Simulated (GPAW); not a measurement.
The system is B2Ru.

```
Ru B
1.0
     2.86500    0.00000    0.00000
     0.00000    4.64500    0.00000
     0.00000    0.00000    4.04500
Ru B
2 4
Direct
  0.50000 0.50000 0.15080
  0.00000 0.00000 0.84920
  0.50000 0.69100 0.63900
  0.50000 0.30900 0.63900
  0.00000 0.80900 0.36100
  0.00000 0.19100 0.36100
```

| Property | Result |
| --- | --- |
| Program | GPAW 26.7.0 |
| Task | relaxation of cell and atoms |
| Functional | BP86 |
| Potentials or basis | PAW data sets generated in the run's folder for this functional |
| Cutoff | 800 eV |
| Basis | pw |
| k mesh | 6 × 4 × 4 |
| Occupations | fermi-dirac, width 0.05 eV |
| Spin | no spin polarisation |

At the start: pressure 3.7 GPa; volume 8.97 Å³/atom.

Question: How do energy, volume and symmetry change on relaxing?

Answer: Over 6 steps the energy falls by 5.2 meV/atom and the volume is 9.08 Å³/atom (+1.2 %); space group Pmmn (No. 59, to 0.05 Å).

Step by step:
| step | energy change (eV) | largest force (eV/Å) | pressure (GPa) | volume (Å³) |
| --- | --- | --- | --- | --- |
| 1 | 0.0000 | 0.4369 | 3.65 | 53.83 |
| 2 | -0.0138 | 0.2918 | 3.34 | 53.91 |
| 3 | -0.0276 | 0.1056 | 2.37 | 54.13 |
| 4 | -0.0291 | 0.0876 | 1.84 | 54.23 |
| 5 | -0.0308 | 0.0511 | 0.80 | 54.39 |
| 6 | -0.0313 | 0.0397 | 0.37 | 54.47 |

Final structure:
```
CELL_PARAMETERS angstrom
2.87242 0.00000 0.00000
0.00000 4.67083 0.00000
0.00000 0.00000 4.05962
ATOMIC_POSITIONS crystal
Ru 0.50000 0.50000 0.15265
Ru 0.00000 0.00000 0.84735
B 0.50000 0.69562 0.63677
B 0.50000 0.30438 0.63677
B 0.00000 0.80438 0.36323
B 0.00000 0.19562 0.36323
```

Caveat: the k mesh is coarse (spacing up to 0.39 Å⁻¹), so the values aren't converged; the real-space grid changes only in steps as the cell moves.

Cost: the BP86 cell relaxation behind this (6 atoms in its input) took 5.2 min of wall time on one thread of AMD EPYC 7B13 (Zen 3). The host was shared, so the time is rough.
